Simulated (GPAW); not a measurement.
Crystal: ZrN.

```
Zr N
1.0
     0.00000    2.30000    2.30000
     2.30000    0.00000    2.30000
     2.30000    2.30000    0.00000
Zr N
1 1
Direct
  0.50000 0.50000 0.50000
  0.00000 0.00000 0.00000
```

| Property | Result |
| --- | --- |
| Program | GPAW 26.7.0 |
| Task | relaxation of cell and atoms |
| Functional | PBEsol |
| Potentials or basis | PAW data sets generated in the run's folder for this functional |
| Cutoff | 800 eV |
| Basis | pw |
| k mesh | 10 × 10 × 10 |
| Occupations | fermi-dirac, width 0.05 eV |
| Spin | no spin polarisation |

At the start: pressure -9.7 GPa; volume 12.17 Å³/atom.

**Question.** Where does the relaxation end?

**Answer.** Over 4 steps the energy falls by 12.9 meV/atom and the volume is 11.70 Å³/atom (-3.8 %); space group Fm-3m (No. 225, to 0.05 Å).

The path:
| step | energy change (eV) | largest force (eV/Å) | pressure (GPa) | volume (Å³) |
| --- | --- | --- | --- | --- |
| 1 | 0.0000 | 0.0000 | -9.68 | 24.33 |
| 2 | -0.0174 | 0.0000 | -5.95 | 23.95 |
| 3 | -0.0257 | 0.0000 | 0.29 | 23.38 |
| 4 | -0.0258 | 0.0000 | -0.01 | 23.41 |

Final structure:
```xyz
2
Lattice="0.0000 2.2704 2.2704 2.2704 0.0000 2.2704 2.2704 2.2704 0.0000" Properties=species:S:1:pos:R:3 pbc="T T T"
Zr    2.2704    2.2704    2.2704
N     0.0000    0.0000    0.0000
```

Caveat: the real-space grid changes only in steps as the cell moves.

Run time: the PBEsol cell relaxation behind this (2 atoms in its input) took 96 s on one thread of Arm Neoverse V1. The host was shared with other jobs.
